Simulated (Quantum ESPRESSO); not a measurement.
The system is PbO (Litharge).

```
Pb O
1.0
     3.99000    0.00000    0.00000
     0.00000    3.99000    0.00000
     0.00000    0.00000    5.01000
Pb O
2 2
Direct
  0.50000 0.00000 0.76000
  0.00000 0.50000 0.24000
  0.50000 0.50000 0.00000
  0.00000 0.00000 0.00000
```

Base run:

| Quantity | Value |
| --- | --- |
| Program | Quantum ESPRESSO 7.5 |
| Functional | LDA |
| Potentials or basis | GBRV 1.5 LDA |
| Cutoff | 612 eV |
| Density cutoff | 4898 eV |
| k mesh | 6 × 6 × 4, shifted |
| Occupations | fermi-dirac, width 0.05 eV |
| Spin | no spin polarisation |

Its results: pressure -3.9 GPa; largest force 0.623 eV/Å; electronic dielectric tensor (diagonal) 6.91, 6.91, 6.31.

**Question.** After a change of settings the same cell gave: pressure -1.2 GPa; largest force 0.364 eV/Å; electronic dielectric tensor (diagonal) 6.95, 6.95, 6.36. Which change was it?
A. functional from LDA to BLYP; potentials or basis from GBRV 1.5 LDA to GBRV 1.5 PBE
B. k mesh from 6 × 6 × 4, shifted to 4 × 4 × 4, shifted
C. k mesh from 6 × 6 × 4, shifted to 8 × 8 × 6, shifted
D. functional from LDA to PBEsol; potentials or basis from GBRV 1.5 LDA to GBRV 1.5 PBEsol

**Answer.** D.

Caveats: the cell is more than 3 GPa from zero pressure, which shifts response properties (some runs).

Runs at the PBE level aren't shown here.

Time and hardware: 9 timed runs behind this (inputs of 4 atoms) took 2.4 to 23 min of wall time each (median 9.4 min), on one thread of Intel Xeon at 2.5 GHz (Skylake/Cascade Lake). The hosts were shared with other jobs.
